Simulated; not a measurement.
Geometry optimisation: input, command and trajectory.

```yaml
crystal:
  lattice:
    - [0.0, 5.5051169668, -5.5051169668]
    - [5.5051169668, 5.5051169668, 0.0]
    - [5.5051169668, 0.0, -5.5051169668]
  atoms:
    - { symbol: Mg, position: [-0.0067943154, 0.0031886074, 0.5039327077] }
    - { symbol: Ga, position: [-0.0002905488, 0.4999049209, 0.5030629772] }
    - { symbol: Ga, position: [0.497926759, 0.0013340766, 0.5030378375] }
    - { symbol: Ga, position: [0.4955090181, 0.4971366434, 0.5036665301] }
    - { symbol: Ga, position: [-0.0003252472, 0.0012592735, 1.0014303687] }
    - { symbol: Ga, position: [0.0005801311, 0.4972499456, 0.9985765359] }
    - { symbol: Ga, position: [0.4957623588, 0.00189187, 0.9986999736] }
    - { symbol: Ga, position: [0.4984000672, 0.4999471606, 1.0015447819] }
    - { symbol: P, position: [0.1279328807, 0.1268621751, 0.1193712131] }
    - { symbol: P, position: [0.1225491173, 0.6249741265, 0.1266428015] }
    - { symbol: P, position: [0.6232905728, 0.1241393337, 0.1264893762] }
    - { symbol: P, position: [0.623661171, 0.6249567784, 0.1266193578] }
    - { symbol: P, position: [0.1220095714, 0.1350099676, 0.6366916935] }
    - { symbol: P, position: [0.1242917845, 0.6172451304, 0.6310978493] }
    - { symbol: P, position: [0.6215814157, 0.1241764974, 0.6280617921] }
    - { symbol: P, position: [0.6232953893, 0.6249684164, 0.625724352] }
  host:
    lattice:
      - [0.0, 2.7525584834, 2.7525584834]
      - [2.7525584834, 0.0, 2.7525584834]
      - [2.7525584834, 2.7525584834, 0.0]
    atoms:
      - { symbol: Ga, position: [0.0, 0.0, 0.0] }
      - { symbol: P, position: [0.75, 0.75, 0.75] }
total_charge: -1
basis:
  ecutwfc: 420
  xc_grid: 2
kpoints:
  mp_grid: { grid: [2, 2, 2], shift: [0.0, 0.0, 0.0] }
hamiltonian:
  xc: pbe
scf:
  occupations: { method: gaussian, width: 0.01 }
output:
  forces: true
  stress: false
  eigenvalues: true
  charged_corrections:
    defect_position: [0.0, 0.0, 0.5]
    epsilon: [[12.8536, 0.0, 0.0], [0.0, 12.8536, 0.0], [0.0, 0.0, 12.8536]]
  write_density: true
  write_potential: true
  elf: true
  volumetric_format: npy
relax:
  adjacent_minimum: "off"
  f_tol: 0.025
  max_steps: 45
```

```bash
dft run input.yaml --threads 4 --pin off --max-ram 8192MiB --backend cpu --events-out ev --progress --plain --runs-dir out
```

Level of theory: DFT PBE, scalar-relativistic, plane waves, PAW.

The cell holds a point defect: Mg on a Ga site (a), charge −1.

Of 4 frames 3 are shown, positions in Å and forces in eV/Å; the SCF threshold varies from step to step.

```xyz
16
Lattice="0.0000 5.5051 -5.5051 5.5051 5.5051 0.0000 5.5051 0.0000 -5.5051" Properties=species:S:1:pos:R:3:forces:R:3 pbc="T T T" step=1 free_energy_over_end_meV_per_atom=5.31
Mg    2.7918   -0.0198   -2.7368   -0.1881    0.5122   -0.5667
Ga    5.5215    2.7504   -2.7678    0.1343    0.0648   -0.2217
Ga    2.7766    2.7485   -5.5104    0.4775   -0.1213    0.1169
Ga    5.5095    5.4646   -5.5006   -0.0051   -0.3204   -0.0482
Ga    5.5199    0.0051   -5.5112    0.1711    0.2653   -0.1249
Ga    8.2347    2.7406   -5.5005   -0.2211   -0.0564   -0.0894
Ga    5.5084    2.7396   -8.2272   -0.0373    0.0639    0.1990
Ga    8.2659    5.4960   -8.2574   -0.0099   -0.0028    0.0065
P     1.3555    1.4027   -1.3614    0.1510   -0.1946   -0.0379
P     4.1377    4.1152   -1.3718   -0.0075   -0.0290    0.0265
P     1.3797    4.1147   -4.1276    0.0096   -0.0661   -0.0205
P     4.1375    6.8738   -4.1304    0.0349   -0.0048   -0.0330
P     4.2483    1.4149   -4.1767   -0.8588   -0.1638    0.1723
P     6.8723    4.0822   -4.1585    0.0362    0.3058    0.1444
P     4.1412    4.1055   -6.8794    0.3201   -0.2443    0.3922
P     6.8852    6.8718   -6.8760   -0.0069   -0.0085    0.0844
16
Lattice="0.0000 5.5051 -5.5051 5.5051 5.5051 0.0000 5.5051 0.0000 -5.5051" Properties=species:S:1:pos:R:3:forces:R:3 pbc="T T T" step=2 free_energy_over_end_meV_per_atom=0.33
Mg    2.7858   -0.0045   -2.7551   -0.0869    0.0595   -0.0814
Ga    5.5203    2.7437   -2.7970    0.0671    0.0690    0.0033
Ga    2.8030    2.7415   -5.5046    0.1149   -0.0009    0.0061
Ga    5.5154    5.4502   -5.5015   -0.0235   -0.0596   -0.0397
Ga    5.5180    0.0343   -5.5065    0.0859    0.0120   -0.0903
Ga    8.2162    2.7431   -5.5043    0.0082   -0.0089   -0.0524
Ga    5.5141    2.7391   -8.2130   -0.0344    0.0516    0.0022
Ga    8.2683    5.4956   -8.2583    0.0066   -0.0179    0.0130
P     1.3694    1.3887   -1.3697   -0.0307   -0.0206    0.1268
P     4.1469    4.1117   -1.3698   -0.0370    0.0160   -0.0169
P     1.3811    4.1099   -4.1360    0.0031    0.0361    0.0388
P     4.1430    6.8775   -4.1375   -0.0274   -0.0111    0.0261
P     4.1841    1.3926   -4.1547   -0.1222    0.0584   -0.0546
P     6.8795    4.1051   -4.1488   -0.0691   -0.0335    0.0104
P     4.1542    4.1008   -6.8662    0.1381   -0.1180    0.1554
P     6.8864    6.8768   -6.8709    0.0072   -0.0319   -0.0469
16
Lattice="0.0000 5.5051 -5.5051 5.5051 5.5051 0.0000 5.5051 0.0000 -5.5051" Properties=species:S:1:pos:R:3:forces:R:3 pbc="T T T" step=4 free_energy_over_end_meV_per_atom=0.00
Mg    2.7772   -0.0049   -2.7563   -0.0178   -0.0107    0.0026
Ga    5.5209    2.7458   -2.7996    0.0110    0.0019    0.0022
Ga    2.8080    2.7423   -5.5050    0.0181   -0.0036    0.0025
Ga    5.5163    5.4481   -5.5038   -0.0037    0.0077   -0.0094
Ga    5.5198    0.0365   -5.5093    0.0121    0.0008   -0.0044
Ga    8.2184    2.7440   -5.5072    0.0199   -0.0042   -0.0033
Ga    5.5155    2.7413   -8.2111   -0.0085    0.0125   -0.0206
Ga    8.2706    5.4946   -8.2581   -0.0057    0.0033   -0.0020
P     1.3674    1.3894   -1.3604    0.0047   -0.0150    0.0226
P     4.1463    4.1137   -1.3722   -0.0016   -0.0039    0.0025
P     1.3830    4.1137   -4.1341   -0.0105    0.0019    0.0042
P     4.1429    6.8770   -4.1359    0.0041    0.0065    0.0022
P     4.1727    1.3938   -4.1567   -0.0139    0.0045   -0.0031
P     6.8745    4.1015   -4.1516   -0.0024   -0.0083    0.0151
P     4.1638    4.0940   -6.8566    0.0032    0.0046   -0.0027
P     6.8886    6.8752   -6.8759   -0.0089    0.0018   -0.0084
```

It took 22 s on 4 threads of Intel(R) Xeon(R) Processor @ 2.70GHz, on a shared host, peak memory 1.1 GiB.